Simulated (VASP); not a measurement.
WCl6:

```
CELL_PARAMETERS angstrom
3.04400 1.75745 5.56000
-3.04400 1.75745 5.56000
0.00000 -3.51491 5.56000
ATOMIC_POSITIONS crystal
W 0.00000 0.00000 0.00000
Cl 0.37500 0.08000 0.78500
Cl 0.78500 0.37500 0.08000
Cl 0.08000 0.78500 0.37500
Cl 0.62500 0.92000 0.21500
Cl 0.21500 0.62500 0.92000
Cl 0.92000 0.21500 0.62500
```

- Program: VASP 6.6.1
- Task: relaxation of cell and atoms
- Functional: PBE
- Potentials or basis: VASP PAW PBE potentials, release 64 (W_sv, Cl)
- Cutoff: 600 eV
- k mesh: 5 × 5 × 5
- Occupations: fermi-dirac, width 0.05 eV
- Spin: no spin polarisation

At the start: pressure 7.4 GPa; volume 25.50 Å³/atom.

**Question.** Where does the relaxation end?

**Answer.** Over 16 steps the energy falls by 73.9 meV/atom and the volume is 33.43 Å³/atom (+31.1 %); space group R-3 (No. 148, to 0.05 Å).

The path:
| step | energy change (eV) | largest force (eV/Å) | pressure (GPa) | volume (Å³) |
| --- | --- | --- | --- | --- |
| 1 | 0.0000 | 1.5068 | 7.39 | 178.47 |
| 2 | 0.4055 | 1.9906 | -6.77 | 210.59 |
| 3 | -0.3723 | 0.3519 | 0.05 | 190.34 |
| 4 | -0.3728 | 0.3198 | 0.21 | 189.95 |
| 5 | -0.3728 | 0.3017 | 0.33 | 189.71 |
| 6 | -0.4046 | 0.2113 | 0.31 | 191.39 |
| 7 | -0.4220 | 0.1502 | 0.34 | 193.30 |
| 8 | -0.4235 | 0.1491 | 0.37 | 193.96 |
| 9 | -0.4397 | 0.1422 | 0.31 | 196.75 |
| 10 | -0.4766 | 0.1131 | 0.11 | 205.28 |
| 11 | -0.5119 | 0.0512 | -0.05 | 223.05 |
| 12 | -0.5151 | 0.0365 | -0.02 | 228.20 |
| 13 | -0.5161 | 0.0376 | 0.00 | 235.00 |
| 14 | -0.5161 | 0.0349 | -0.01 | 233.09 |
| 15 | -0.5158 | 0.0625 | 0.14 | 235.18 |
| 16 | -0.5171 | 0.0109 | 0.07 | 234.04 |

Final structure:
```
W Cl
1.0
     3.33584    1.92595    6.07135
    -3.33584    1.92595    6.07135
     0.00000   -3.85190    6.07135
W Cl
1 6
Direct
  0.00000 0.00000 0.00000
  0.35324 0.07675 0.78917
  0.78917 0.35324 0.07675
  0.07675 0.78917 0.35324
  0.64676 0.92325 0.21083
  0.21083 0.64676 0.92325
  0.92325 0.21083 0.64676
```

Caveat: the volume moved by over 15 % at a fixed basis, so the end points are rough; the volume moved by +31 % from the deposited cell, more than functionals usually miss.

Time and hardware: the PBE cell relaxation behind this (7 atoms in its input) took 66 min of wall time on one MPI rank of AMD EPYC 7R13 (Zen 3). The command was `mpirun -np 1 vasp_std > vasp.out`. The host was shared with other jobs.
